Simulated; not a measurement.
Crystal: CoSn2.

```
CELL_PARAMETERS angstrom
-3.18250 3.18250 2.72850
3.18250 -3.18250 2.72850
3.18250 3.18250 -2.72850
ATOMIC_POSITIONS crystal
Sn 0.84200 0.65800 0.50000
Sn 0.34200 0.84200 0.18400
Sn 0.15800 0.34200 0.50000
Sn 0.65800 0.15800 0.81600
Co 0.75000 0.75000 0.00000
Co 0.25000 0.25000 0.00000
```

Base run:

| Quantity | Value |
| --- | --- |
| Program | unnamed code |
| Functional | PBEsol |
| Potentials or basis | built-in PAW |
| Cutoff | 420 eV (not typed: the program's choice for these potentials) |
| k mesh | 6 × 6 × 6 |
| Occupations | fermi-dirac, width 0.05 eV |
| Spin | collinear spin, ferromagnetic start |
| Starting moments | [0.0, 0.0, 0.0, 0.0, 3.0, 3.0] μB |
| Fixed moment | 6 μB |

Its results: pressure 7.6 GPa; site moments Sn +0.21; Co +2.06 μB; largest force 0.587 eV/Å.

The run is repeated on the same cell with these changes: fixed moment from 6 μB to 8 μB; moments at the start from [0.0, 0.0, 0.0, 0.0, 3.0, 3.0] to [0.0, 0.0, 0.0, 0.0, 4.0, 4.0]. What comes out?

Pressure 12.9 GPa; site moments Sn +0.34; Co +2.40 μB; largest force 0.641 eV/Å.

Caveats: the total moment is fixed, so each spin has its own Fermi level; the PAW data sets come from PBE, with cores solved anew for the run's functional, which leaves a small shift of forces and pressure; the thresholds are loose for stress.

Of two timed runs behind this (PBEsol single point; inputs of 6 atoms), the shorter took 27 s of wall time and the longer 30 s, on 2 threads of Arm Neoverse N1. Launch command: `dft run input.yaml --threads 2 --pin off --max-ram 5632MiB --backend cpu --events-out ev --progress --plain --runs-dir out`. The hosts were shared, so the times are rough. The program was a development build.
